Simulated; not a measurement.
# AgI: response to strain, part 2 of 2

AgI is deformed so: equal xx and yy strain of +3 %. What stress and forces result, by LAPW, PAW and all-electron datasets made for the crystal?

DFT PBEsol; a database cell (COD). «Crystal datasets» are all-electron PAW datasets made for this crystal.

## Step 5: Datasets made for this crystal

The input, input.yaml:

```yaml
crystal:
  lattice:
    - [4.7174, 0.0, 0.0]
    - [0.0, 4.7174, 0.0]
    - [0.0, 0.0, 6.0]
  atoms:
    - { symbol: Ag, position: [0.0, 0.0, 0.0] }
    - { symbol: Ag, position: [0.5, 0.5, 0.0] }
    - { symbol: I, position: [0.5, 0.0, 0.3] }
    - { symbol: I, position: [0.0, 0.5, 0.7] }
kpoints:
  mp_grid: { grid: [5, 5, 4] }
scf:
  occupations: { method: fermi_dirac, width: 0.01 }
hamiltonian:
  xc: pbesol
  pseudopotentials: { kind: all_electron, datasets: crystal }
output:
  forces: true
  stress: true
  eigenvalues: true
  efg: { contact_densities: true }
```

Run with:

```bash
dft run input.yaml --threads 1 --pin off --max-ram 6144MiB --backend cpu --events-out ev --progress --plain --runs-dir out
```

The log of the run:

```text
hamiltonian.pseudopotentials.datasets: crystal makes datasets for this crystal and solves the spheres of its atoms anew in each pass: cutoff 240.0 eV, the density's 960.0 eV; for an error of 0.50 meV an atom under PBE, 2.0 meV for the cell; an energy difference from a run of another recipe may be off by several times the error for the cell, under r2SCAN by more, where some 0.1 meV an atom stays at smaller errors; Ag in spheres of 1.376 Å, 11 of its electrons in bands, 8 on its site; I in spheres of 1.376 Å, 7 of its electrons in bands, 10 on its site; only band paths and densities of states list, in semicore columns, the levels of the semicore shells that are solved separately: 4s of Ag, 4p of Ag, 4d of I
Ag, I: output.efg is read without spin–orbit coupling, which moves field gradients at and beside such atoms by some per cent and up to a factor of two; PAW files take it under magnetization.noncollinear and magnetization.spin_orbit
Engine: dft
Pseudopotentials: kind: all_electron
Pseudopotential: Ag, paw, valence charge 19, recommended cutoff 240 eV (normal), Koelling and Harmon's equation, gaussian nucleus
Pseudopotential: I, paw, valence charge 17, recommended cutoff 240 eV (normal), Koelling and Harmon's equation, gaussian nucleus
Functional definition: PBEsol
  exchange = pbesol_x
  correlation = pbesol_c
Crystal: 4 atoms, lattice volume = 133.523 Å³
Basis set: ecut = 240 eV, 1155 PW (Γ), exchange–correlation on 48×48×64 points (8 copies of the dense FFT grid, shifted against one another)
Bands: 22, of which v1, the nominal top of the filled ones, is band 18 counted from 1 (17 counted from 0)
Symmetry: 16 space group operations
Space group: P4/nmm (ITA 129), of the structure as read, at distance tolerance 5.1e-5 Å
k-points: 18 of 100
Non-local potential: Ag, projectors of the file, l = 0: 1, l = 1: 1, l = 2: 2
Non-local potential: I, projectors of the file, l = 0: 1, l = 1: 1
PAW form: soft (Blöchl's): semilocal exchange-correlation on the pseudo side does not see the compensation charge
PAW one-centre angular grid: Ag, 590 points (default); XC on its mesh's 1875 points in the sphere
PAW one-centre angular grid: I, 110 points (default); XC on its mesh's 1859 points in the sphere
Initial density: superposition of atomic densities (neutral atoms: chi_scale 0, normalization atom)
Initial wavefunctions: pseudopotential atomic-orbital guess
Functional: x = pbesol(κ = 0.804, μ = 0.12345679012345678), c = pbesol(β = 0.046)
iter 1 solved again at ethr=2.92e-3 eV; its pass at ethr=1.00e-1 eV (dr2=1.05e0 eV) is discarded
SCF iter   1: F=—  HF=-676299.377135 eV  |F-HF|=—  |Δ(HF+E_count)|=         —  Δρ=2.05e-2  dr2=9.33e-1  ethr=2.92e-3  ⟨swp⟩=5.1  Hψ=2171  notcnv=0
preconditioner: auto → Resta (q_TF=auto, 2.193 Å⁻¹)  ε∞=7.7  [insulator: Δε(μ)=1.073 eV  Ē_g=7.445 eV  σ=0.010 eV  W_gap=1.00  n_scr=28 (ndim 8)  ℏωp=19.3 eV  f_vac=0.013  D(μ)=0.00/eV (n_scr^D=0)  ε∞_Penn≈7.7]
SCF iter   2: F=—  HF=-676299.156649 eV  |F-HF|=—  |Δ(HF+E_count)|=   2.20e-1  Δρ=7.34e-3  dr2=1.04e-1  ethr=2.59e-3  ⟨swp⟩=3.1  Hψ=866  notcnv=0  defer=1
SCF iter   3: F=—  HF=-676299.125406 eV  |F-HF|=—  |Δ(HF+E_count)|=   3.12e-2  Δρ=3.40e-3  dr2=1.92e-2  ethr=2.89e-4  ⟨swp⟩=3.6  Hψ=1052  notcnv=0  defer=7
SCF iter   4: F=—  HF=-676299.128325 eV  |F-HF|=—  |Δ(HF+E_count)|=   2.92e-3  Δρ=2.03e-3  dr2=4.62e-3  ethr=5.32e-5  ⟨swp⟩=3.3  Hψ=1113  notcnv=0  defer=6
SCF iter   5: F=—  HF=-676299.129092 eV  |F-HF|=—  |Δ(HF+E_count)|=   7.67e-4  Δρ=9.71e-4  dr2=1.13e-3  ethr=1.28e-5  ⟨swp⟩=2.4  Hψ=801  notcnv=0  defer=4
iter 6 solved again at ethr=1.42e-7 eV; its pass at ethr=3.14e-6 eV (dr2=5.11e-5 eV) is discarded
SCF iter   6: F=—  HF=-676299.129085 eV  |F-HF|=—  |Δ(HF+E_count)|=   6.96e-6  Δρ=1.84e-4  dr2=5.21e-5  ethr=1.42e-7  ⟨swp⟩=3.2  Hψ=1796  notcnv=0  defer=3
SCF iter   7: F=—  HF=-676299.129132 eV  |F-HF|=—  |Δ(HF+E_count)|=   4.72e-5  Δρ=9.40e-5  dr2=1.26e-5  ethr=1.42e-7  ⟨swp⟩=2.6  Hψ=741  notcnv=0  defer=3
SCF iter   8: F=—  HF=-676299.129140 eV  |F-HF|=—  |Δ(HF+E_count)|=   7.57e-6  Δρ=2.36e-5  dr2=1.12e-6  ethr=3.51e-8  ⟨swp⟩=3.1  Hψ=846  notcnv=0  defer=2
SCF iter   9: F=—  HF=-676299.129141 eV  |F-HF|=—  |Δ(HF+E_count)|=   1.02e-6  Δρ=1.14e-5  dr2=3.14e-7  ethr=3.12e-9  ⟨swp⟩=3.1  Hψ=933  notcnv=0  defer=2
SCF iter  10: F=-676299.129141 eV  HF=-676299.129141 eV  |F-HF|=2.69e-8  |Δ(HF+E_count)|=   1.99e-7  Δρ=3.08e-6  dr2=2.47e-8  ethr=8.73e-10  ⟨swp⟩=3.1  Hψ=835  notcnv=0  defer=2
SCF 1 converged in 10 iterations: F = -676299.129141 eV  dr2 = 2.47e-8
  Residual-converged pass: ⟨swp⟩=3.8  Hψ=1040  notcnv=0  max |occ|·‖R‖ = 6.6e-6 eV (tolerance 6.7e-6 eV)  dr2=2.54e-8  dr2_onsite=7.00e-9  max |Δocc| = 0.0e0
SCF converged after 10 iterations
Free energy (F): -676299.129141 eV
Harris-Foulkes:  -676299.129141 eV  (|F-HF|=2.69e-8)
Internal energy: -676299.129141 eV  (E = F + TS)
E sigma→0 (E₀):  -676299.129141 eV
Past the cutoff: the bands carry plane waves up to 1.75 times it, of which those up to 1.5 times it add -0.000331 eV an atom, each by itself; the spheres take 0.000442 eV an atom off the energy for waves past 1.75 times it
By the cutoff:   a pressure is off by up to 0.007 GPa (1.2 times the spheres' own share and the shells' term, over an atom's volume, and 0.004 GPa: a bound that held against runs at twice the plane waves)
Past the cutoffs: a stress includes 0.0015 GPa for waves and charges beyond them, in addition to the slope of what the spheres take
In the spheres:  the bands' charges fall short by 9.3e-7 e at most (sound up to 1e-3), those of shells solved beside the bands by 1.8e-7 e (sound up to 5e-4)
Fermi energy:    8.722428 eV
--- Per-component energies (eV) ---
  The terms above E_closure are by the made datasets' own strengths, without shells solved beside the bands.
--- Forces (eV/Å), atoms counted from 1 ---
  atom   1  Ag     0.00000000     0.00000000     0.00000000
  atom   2  Ag     0.00000000     0.00000000     0.00000000
  atom   3  I     -0.00000000     0.00000000    -0.74456806
  atom   4  I      0.00000000     0.00000000     0.74456806
  max |Σ_I F_I| component: 1.11e-16 eV/Å
--- Stress (GPa, compression-positive) ---
       -3.836911       0.000000       0.000000
        0.000000      -3.836911       0.000000
        0.000000       0.000000      -3.158154
  P = ⅓ Tr σ = -3.6107 GPa (-36.107 kbar)
  It holds what live shells' own plane waves past their cutoff add
--- PAW observables at the nuclei: V_zz in 10²¹ V/m², potentials from the cell's mean, atoms counted from 1 ---
  atom   1  Ag V_zz =    -0.265603   η = 0.0000   by run symmetry: allowed
            electrostatic potential = -7471.955320 V   contact ρ = 946944.692918 e/Å³
  atom   2  Ag V_zz =    -0.265603   η = 0.0000   by run symmetry: allowed
            electrostatic potential = -7471.955320 V   contact ρ = 946944.692918 e/Å³
  atom   3  I  V_zz =    +8.771943   η = 0.0000   by run symmetry: allowed
            electrostatic potential = -8885.673625 V   contact ρ = 1601485.270106 e/Å³
  atom   4  I  V_zz =    +8.771943   η = 0.0000   by run symmetry: allowed
            electrostatic potential = -8885.673625 V   contact ρ = 1601485.270106 e/Å³
--- Band table (eV; the first three rows and the last of 18) ---
  k-point 0: bands = ["-4.3537", "-3.8068", "3.8125", "4.3235", "4.3486", "4.3486", "4.5646", "4.9051", "4.9051", "5.4451", "5.6213", "5.7436", "5.9871", "6.3809", "6.3809", "7.4917", "8.1102", "8.1102", "9.3277", "11.2922"]
  k-point 1: bands = ["-4.2879", "-3.8776", "3.8433", "4.2294", "4.2623", "4.2623", "4.5650", "4.9771", "4.9771", "5.4573", "5.6212", "5.7047", "5.9871", "6.5798", "6.5798", "7.2909", "7.8534", "7.8534", "10.1306", "11.4556"]
  k-point 2: bands = ["-4.1820", "-3.9884", "3.9299", "4.0797", "4.1945", "4.1945", "4.5655", "5.0278", "5.0278", "5.4696", "5.6211", "5.6538", "5.9871", "6.9253", "6.9253", "7.1933", "7.4556", "7.4556", "11.2646", "11.7317"]
  k-point 17: bands = ["-3.9505", "-3.9297", "4.1304", "4.3030", "4.6107", "4.6259", "4.7800", "4.7910", "5.1012", "5.1307", "5.3856", "5.4600", "5.5886", "5.6012", "6.0698", "6.5474", "6.5781", "7.0491", "11.9649", "12.3762"]
```

Wall time 10 s (1 thread of Intel Xeon Platinum 8488C (Sapphire Rapids), shared host); peak memory 0.57 GiB.

Result: pressure -3.61 GPa; gap on the k mesh 1.22 eV; largest force 0.745 eV/Å; Vzz Ag1 -0.27 (η = 0.00), I3 8.77 (η = 0.00) (10²¹ V/m²).

## Step 6: Side by side

Stress (GPa, compression positive):

```tsv
method	xx	yy	zz	yz	xz	xy
LAPW	-3.83	-3.83	-3.16	0.00	0.00	0.00
PAW	-3.84	-3.84	-3.17	0.00	0.00	0.00
crystal datasets	-3.84	-3.84	-3.16	0.00	0.00	0.00
```

Forces (eV/Å):

```tsv
atom	LAPW x	LAPW y	LAPW z	PAW x	PAW y	PAW z	crystal datasets x	crystal datasets y	crystal datasets z
Ag1	0.000	0.000	0.000	0.000	0.000	0.000	0.000	0.000	0.000
Ag2	0.000	0.000	0.000	0.000	0.000	0.000	0.000	0.000	0.000
I3	0.000	0.000	-0.745	0.000	0.000	-0.746	0.000	0.000	-0.745
I4	0.000	0.000	0.745	0.000	0.000	0.746	0.000	0.000	0.745
```

| method | pressure (GPa) | gap on the k mesh (eV) | largest force (eV/Å) | Vzz Ag1 (10²¹ V/m²) | Vzz I3 (10²¹ V/m²) | SCF cycles, all passes |
| --- | --- | --- | --- | --- | --- | --- |
| LAPW | -3.61 | 1.22 | 0.745 | – | – | 9 |
| PAW | -3.62 | 1.22 | 0.746 | -0.27 | 8.69 | 7 |
| crystal datasets | -3.61 | 1.22 | 0.745 | -0.27 | 8.77 | 10 |

## Step 7: What came out

This closing draws on all 2 parts.

```
                                 quantity                                              value
                                 pressure  LAPW -3.61, PAW -3.62, crystal datasets -3.61 GPa
largest shear or deviatoric stress (LAPW)                                           0.45 GPa
```

What this shows: The largest part of the stress beyond the pressure is 0.45 GPa in size, in the zz component; the atoms are carried along and not relaxed. No run of the undeformed cell stands beside it, so the pressure holds what the given cell had before the change. PAW: stress within 0.01 GPa of LAPW, forces within 1 meV/Å. Crystal datasets: stress within 0.01 GPa of LAPW, forces within 1 meV/Å. Spin-orbit coupling is left out, though the cell holds I; in elements this heavy it can shift bands and gaps by tenths of an eV.

These are semilocal Kohn-Sham gaps, which aren't the measured quantity. Such gaps usually fall short of the measured ones; spin-orbit coupling, left out here, narrows gaps with I, so the two errors partly cancel.
